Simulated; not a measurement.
TaRu, DFT, PBE, PAW with the program's default frozen-core files, scalar-relativistic, run on 1 thread of Arm Neoverse V1 on a shared host.

The cell is COD entry 1523017, as deposited and not checked against the literature; nothing was relaxed. The listed cell was then made from it by scaling, straining or moving an atom.

Command: `dft run input.yaml --threads 1 --pin off --max-ram 2048MiB --backend cpu --events-out ev --progress --plain --runs-dir out`

```yaml
crystal:
  lattice:
    - [3.0325094497, 0.0, 0.0]
    - [0.0, 3.0325094497, 0.0]
    - [0.0, 0.0, 3.3662543482]
  atoms:
    - { symbol: Ta, position: [0.5, 0.5, 0.5] }
    - { symbol: Ru, position: [0.0, 0.0, 0.0] }
kpoints:
  mp_grid: { grid: [11, 11, 10] }
scf:
  occupations: { method: fermi_dirac, width: 0.05 }
hamiltonian:
  xc: pbe
  pseudopotentials: { kind: paw }
output:
  forces: true
  stress: true
  eigenvalues: true
  efg: { contact_densities: true }
  write_density: true
  write_potential: true
  elf: true
  volumetric_format: npy
```

(1) How large is the problem that the program sets up?

(2) About how long does it take, and how much memory does it use?

(3) And the same cell and mesh by LAPW (all electrons), asked for forces, stress, eigenvalues, on the same hardware?

## Answers

(1) 126 irreducible k-points, 595 plane waves at Γ, 19 bands.

(2) 7.3 s of wall time for 6 SCF iterations, with a peak of 0.41 GiB. Times on shared machines scatter by tens of per cent.

(3) 82 s, peak memory 0.73 GiB.
